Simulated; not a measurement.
Level of theory: DFT PBE, scalar-relativistic, plane waves, PAW. Cutoff 420 eV, Γ-centred meshes of about 0.25 Å⁻¹ or finer for metals and 0.3 Å⁻¹ for insulators (2π included), Gaussian smearing. No spin polarisation.

All energies are static (0 K, no zero-point motion).

Two forms of BW2 were relaxed alike.

1.

```xyz
3
Lattice="3.0909 0.0000 0.0000 -1.5455 2.6768 0.0000 0.0000 0.0000 4.7346" Properties=species:S:1:pos:R:3 pbc="T T T"
B     0.0000    0.0000    0.0000
W     0.0000    1.7845    1.2429
W     1.5455    0.8923    3.4916
```

2.

```xyz
6
Lattice="4.7567 0.0000 0.0000 0.0000 5.3973 0.0000 0.0000 0.0000 3.0788" Properties=species:S:1:pos:R:3 pbc="T T T"
B     0.0000    0.0000    0.0000
B     2.3784    2.6987    1.5394
W     1.1148    1.8715    0.0000
W     3.6419    3.5258    0.0000
W     3.4932    0.8272    1.5394
W     1.2635    4.5701    1.5394
```

**Question.** Which would you expect to be lower, and how large is the difference?

**Answer.** Cell 1 is lower, by 48 meV/atom. Cell 1 has the cadmium iodide type, space group P-3m1 (No. 164), 13.1 Å³/atom and no gap on its mesh; cell 2 has the marcasite type, space group Pnnm (No. 58), 13.2 Å³/atom and no gap. In cell 1, around B lie 6 W at 2.17 Å; W is surrounded by 3 B at 2.17 Å, 3 W at 2.87 Å and 9 W at 3.06–3.09 Å. In cell 2, B is surrounded by 6 W at 2.16–2.18 Å; W is surrounded by 3 B at 2.16–2.18 Å, 1 W at 2.78 Å and 11 W at 3.02–3.11 Å. Both come from trial cells of a structure search. A cell as deposited in COD, relaxed alike to I4/mcm, lies 96 meV/atom below the lower of the two.

These runs have no spin–orbit coupling, which can matter for W. With atoms moved at random, cell 1 came back. Cell 2 had no clear such test and can be a saddle point.

Wall-clock times, where recorded: PBE cell relaxation (3 runs, 3 to 6 atoms), 52 s to 2.2 min each on one thread; PBE phonon run, 7.4 min on 3 threads. They ran on Intel Xeon Platinum 8375C (Ice Lake). Launch command of the longest: `dft run input.yaml --threads 3 --pin off --max-ram 7680MiB --backend cpu --events-out ev --progress --plain --runs-dir out`. Each time covers all that its run computed. The hosts were shared with other jobs. The program was a development build.
